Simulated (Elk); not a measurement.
CdTe:

```
Te Cd
1.0
     0.00000    3.20500    3.20500
     3.20500    0.00000    3.20500
     3.20500    3.20500    0.00000
Te Cd
1 1
Cartesian
  4.8075 4.8075 4.8075
  0.0000 0.0000 0.0000
```

Base run:

| Property | Result |
| --- | --- |
| Program | Elk 11.2.3 (patched build) |
| Functional | PBEsol |
| Potentials or basis | APW+lo |
| rgkmax | 8 |
| k mesh | 7 × 7 × 7 |
| Occupations | fermi-dirac, width 0.05 eV |
| Spin | no spin polarisation |

Its results: band gap on the k mesh 0.75 eV, direct.

Problem. The run is repeated on the same cell with these changes: spin from no spin polarisation to spin-orbit coupling, no magnetisation; tasks from [0, 21] to [0, 21, 33, 43, 53]. What comes out?

Solution. Band gap on the k mesh 0.47 eV, direct.

Caveats: spin-orbit coupling is left out, which moves the levels of the heavy elements (some runs); spin-orbit coupling enters by a second variation, which tends to give splittings of heavy p shells too low and no reliable volumes (some runs).

Not every run made on this cell is shown here.

Wall time of the runs with 2 atoms in the input: PBEsol band structure, 14 s; PBEsol band structure with spin-orbit coupling, 1.7 min. They ran on 4 threads of Arm Neoverse V1. Launch command: `OMP_NUM_THREADS=4 elk`. This isn't a like-for-like benchmark. The hosts were shared, so the times are rough.
